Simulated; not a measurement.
Theory: DFT PBE, scalar-relativistic, plane waves, PAW. Cutoff 420 eV, Γ-centred meshes of about 0.25 Å⁻¹ or finer for metals and 0.3 Å⁻¹ for insulators (2π included), Gaussian smearing. No spin polarisation.

A is a structure of LaSb on record, a cell as deposited in COD. B is the lowest cell that a search over 35 trial structures found without seeing A, relaxed at this level.

A. Space group Fm-3m (No. 225), cubic, a = 6.490 Å. Around La lie 6 Sb at 3.24 Å; Sb is surrounded by 6 La at 3.24 Å.

B. Space group Fm-3m (No. 225), cubic, a = 6.549 Å. Around La lie 6 Sb at 3.27 Å; Sb is surrounded by 6 La at 3.27 Å.

Question: Relax A in the same way. Is it the structure of B, and which is lower?

Answer: A relaxes into the same structure; its volume changes by 2.8 % to 35.14 Å³/atom. The two are level, and the search found it.

Spin–orbit coupling, which can matter for Sb, is left out. Some types were kept out of the candidates beforehand, so the set may lack a known form.

Cost: 3 of the runs behind this (PBE cell relaxation; inputs of 2 atoms) took 13 to 15 s of wall time each, on one thread of Intel Xeon 6975P-C (Granite Rapids). The hosts were shared, so the times are rough. The program was a development build.
